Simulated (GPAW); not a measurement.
The system is KF (Carobbiite).

```xyz
2
Lattice="0.0000 2.6719 2.6719 2.6719 0.0000 2.6719 2.6719 2.6719 0.0000" Properties=species:S:1:pos:R:3 pbc="T T T"
K     0.0000    0.0000    0.0000
F     2.6719    2.6719    2.6719
```

```yaml
Program: GPAW 26.7.0
Task: relaxation of cell and atoms
Functional: PBEsol
Dispersion: D3(BJ)
Potentials_or_basis: PAW data sets generated in the run's folder for this functional
Cutoff: 800 eV
Basis: pw
k_mesh: 9 × 9 × 9
Occupations: fermi-dirac, width 0.05 eV
Spin: no spin polarisation
```

At the start: pressure -2.9 GPa; volume 19.07 Å³/atom.

Where does the relaxation end?

Over 4 steps the energy falls by 7.2 meV/atom and the volume is 17.51 Å³/atom (-8.2 %); space group Fm-3m (No. 225, to 0.05 Å).

Step by step:
```tsv
step	energy change (eV)	largest force (eV/Å)	pressure (GPa)	volume (Å³)
1	0.0000	0.0000	-2.90	38.15
2	-0.0033	0.0000	-2.70	37.87
3	-0.0111	0.0000	0.49	34.57
4	-0.0144	0.0000	-0.06	35.02
```

Final structure:
```
K F
1.0
     0.00000    2.59669    2.59669
     2.59669    0.00000    2.59669
     2.59669    2.59669    0.00000
K F
1 1
Cartesian
  0.0000 0.0000 0.0000
  2.5967 2.5967 2.5967
```

Caveat: the real-space grid changes only in steps as the cell moves.

Timing: a run of the PBEsol+D3(BJ) cell relaxation behind this (2 atoms in its input) needed 70 s of wall time on one thread of Arm Neoverse V1. The host was shared, so the time is rough.
